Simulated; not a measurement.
# Varying the input for Ti$_{2}$CCl$_{2}$

All trials start from this input:

```yaml
crystal:
  lattice:
    - [3.2337955393, 0.0, 0.0]
    - [-1.6168977696, 2.8005490877, 0.0]
    - [0.0, 0.0, 9.257028]
  atoms:
    - { symbol: Ti, position: [0.33333333, 0.66666667, 0.617523], spin: 1.0 }
    - { symbol: Ti, position: [0.66666667, 0.33333333, 0.382477], spin: 1.0 }
    - { symbol: C, position: [0.0, 0.0, 0.5] }
    - { symbol: Cl, position: [0.33333333, 0.66666667, 0.200252] }
    - { symbol: Cl, position: [0.66666667, 0.33333333, 0.799748] }
basis:
  ecutwfc: 420
kpoints:
  mp_grid: { grid: [6, 6, 2] }
hamiltonian:
  xc: pbe
scf:
  occupations: { method: gaussian, width: 0.1 }
  lower_state_search: "off"
output:
  forces: true
  stress: true
  eigenvalues: true
  populations: true
magnetization:
  spin_polarized: true
```

Command:

```bash
dft run input.yaml --threads 1 --pin off --max-ram 1331MiB --backend cpu --events-out ev --progress --plain --runs-dir out
```

The run converges in 16 SCF iterations on 14 irreducible k-points: pressure -0.39 GPa, largest force 0.067 eV/Å, no gap, cell moment 0.00 μB. It warns that the starting moments were lost.

The inputs are trials, many of them unsound on purpose. Their numbers show the effect of the settings and aren't properties of the material. Each trial's input is given as a difference from the reference's; energies are extrapolated to zero smearing where there is one, and pressure is positive in compression.

Problem. Trial 1:

```diff
 crystal:
   atoms:
-    - { symbol: Ti, position: [0.33333333, 0.66666667, 0.617523], spin: 1.0 }
-    - { symbol: Ti, position: [0.66666667, 0.33333333, 0.382477], spin: 1.0 }
+    - { symbol: Ti, position: [0.3333333333, 0.6666666667, 0.617523] }
+    - { symbol: Ti, position: [0.6666666667, 0.3333333333, 0.382477] }
 kpoints:
-  mp_grid: { grid: [6, 6, 2] }
+  mp_grid: { grid: [3, 3, 1] }
 scf:
-  lower_state_search: "off"
 output:
-  populations: true
-magnetization:
-  spin_polarized: true
```

How does this run end?

Solution. The run converges in 8 SCF iterations on 3 irreducible k-points: energy 9.75 meV per atom above the reference, pressure -0.01 GPa, largest force 0.435 eV/Å, no gap.

Problem. Trial 2:

```diff
 crystal:
   atoms:
-    - { symbol: Ti, position: [0.33333333, 0.66666667, 0.617523], spin: 1.0 }
-    - { symbol: Ti, position: [0.66666667, 0.33333333, 0.382477], spin: 1.0 }
+    - { symbol: Ti, position: [0.3333333333, 0.6666666667, 0.617523] }
+    - { symbol: Ti, position: [0.6666666667, 0.3333333333, 0.382477] }
 basis:
-  ecutwfc: 420
+  ecutwfc: 430
 kpoints:
-  mp_grid: { grid: [6, 6, 2] }
+  mp_grid: { kspacing: 0.72 }
 hamiltonian:
-  xc: pbe
+  xc: r2scan
 scf:
-  lower_state_search: "off"
 output:
-  populations: true
-magnetization:
-  spin_polarized: true
```

How does this run end?

Solution. The run converges in 8 SCF iterations on 4 irreducible k-points: pressure -0.84 GPa, largest force 0.173 eV/Å, no gap. It warns that the cutoff lies under the recommended one, 500 eV for these potentials.

Problem. Trial 3:

```diff
 crystal:
   atoms:
-    - { symbol: Ti, position: [0.33333333, 0.66666667, 0.617523], spin: 1.0 }
-    - { symbol: Ti, position: [0.66666667, 0.33333333, 0.382477], spin: 1.0 }
+    - { symbol: Ti, position: [0.3333333333, 0.6666666667, 0.617523] }
+    - { symbol: Ti, position: [0.6666666667, 0.3333333333, 0.382477] }
 basis:
-  ecutwfc: 420
+  ecutwfc: 190
 kpoints:
-  mp_grid: { grid: [6, 6, 2] }
+  mp_grid: { kspacing: 0.8 }
 hamiltonian:
-  xc: pbe
+  xc: revpbe
 scf:
-  lower_state_search: "off"
 output:
-  populations: true
-magnetization:
-  spin_polarized: true
```

What happens?

Solution. The run converges in 9 SCF iterations on 3 irreducible k-points: pressure 1.35 GPa (unreliable at so low a cutoff), largest force 1.467 eV/Å (unreliable too), no gap. It warns that the cutoff lies under the recommended one, 420 eV for these potentials. Forces of revPBE on these PAW sets can be off by 10 %.

Problem. Trial 4:

```diff
 crystal:
   atoms:
-    - { symbol: Ti, position: [0.33333333, 0.66666667, 0.617523], spin: 1.0 }
-    - { symbol: Ti, position: [0.66666667, 0.33333333, 0.382477], spin: 1.0 }
+    - { symbol: Ti, position: [0.3333333333, 0.6666666667, 0.617523] }
+    - { symbol: Ti, position: [0.6666666667, 0.3333333333, 0.382477] }
 basis:
-  ecutwfc: 420
+  ecutwfc: "21 Ry"
 scf:
-  occupations: { method: gaussian, width: 0.1 }
+  occupations: { method: fermi_dirac, width: "3000 K" }
 output:
-  populations: true
-magnetization:
-  spin_polarized: true
```

What does the program give?

Solution. The run converges in 8 SCF iterations on 14 irreducible k-points: energy 151 meV per atom above the reference, pressure 0.94 GPa, largest force 0.201 eV/Å, no gap. It warns that the cutoff lies under the recommended one, 420 eV for these potentials.

Problem. Trial 5 (volume scaled):

```diff
 crystal:
   lattice:
-    - [3.2337955393, 0.0, 0.0]
-    - [-1.6168977696, 2.8005490877, 0.0]
-    - [0.0, 0.0, 9.257028]
+    - [3.1360104684, 0.0, 0.0]
+    - [-1.5680052342, 2.7158647322, 0.0]
+    - [0.0, 0.0, 8.9771095177]
   atoms:
-    - { symbol: Ti, position: [0.33333333, 0.66666667, 0.617523], spin: 1.0 }
-    - { symbol: Ti, position: [0.66666667, 0.33333333, 0.382477], spin: 1.0 }
+    - { symbol: Ti, position: [0.3333333333, 0.6666666667, 0.617523] }
+    - { symbol: Ti, position: [0.6666666667, 0.3333333333, 0.382477] }
 kpoints:
-  mp_grid: { grid: [6, 6, 2] }
+  mp_grid: { grid: [3, 3, 1], shift: [0.5, 0.5, 0] }
 hamiltonian:
-  xc: pbe
+  xc: pw92
 scf:
-  occupations: { method: gaussian, width: 0.1 }
-  lower_state_search: "off"
+  occupations: { method: methfessel_paxton }
 output:
-  populations: true
-magnetization:
-  spin_polarized: true
```

What happens?

Solution. The run converges in 8 SCF iterations on 4 irreducible k-points: pressure 3.73 GPa, largest force 0.375 eV/Å, gap on the sampled k-points 0.48 eV (the reference is a metal, so it comes from the sampling or the changed settings). It warns that the mesh lowers the symmetry.

Problem. Trial 6:

```diff
 crystal:
   atoms:
-    - { symbol: Ti, position: [0.33333333, 0.66666667, 0.617523], spin: 1.0 }
-    - { symbol: Ti, position: [0.66666667, 0.33333333, 0.382477], spin: 1.0 }
+    - { symbol: Ti, position: [0.3333333333, 0.6666666667, 0.617523] }
+    - { symbol: Ti, position: [0.6666666667, 0.3333333333, 0.382477] }
 kpoints:
-  mp_grid: { grid: [6, 6, 2] }
+  mp_grid: { grid: [3, 3, 1], shift: [0.25, 0.25, 0.25] }
 scf:
-  lower_state_search: "off"
 output:
-  populations: true
-magnetization:
-  spin_polarized: true
```

What happens?

Solution. The run converges in 7 SCF iterations on 9 irreducible k-points: energy 19.0 meV per atom above the reference, pressure -0.17 GPa, largest force 0.108 eV/Å. It warns that the mesh lowers the symmetry.

Run times: 7 timed runs behind this (inputs of 5 atoms) took 1.8 to 14 s of wall time each (median 3.4 s), on one thread (processor not recorded). Of these: revPBE single point, 1.8 s; PBE single point (4 runs), 2.2 to 14 s each; r2SCAN single point, 6.4 s. The times give a sense of scale, and aren't a controlled comparison. The program was a development build.
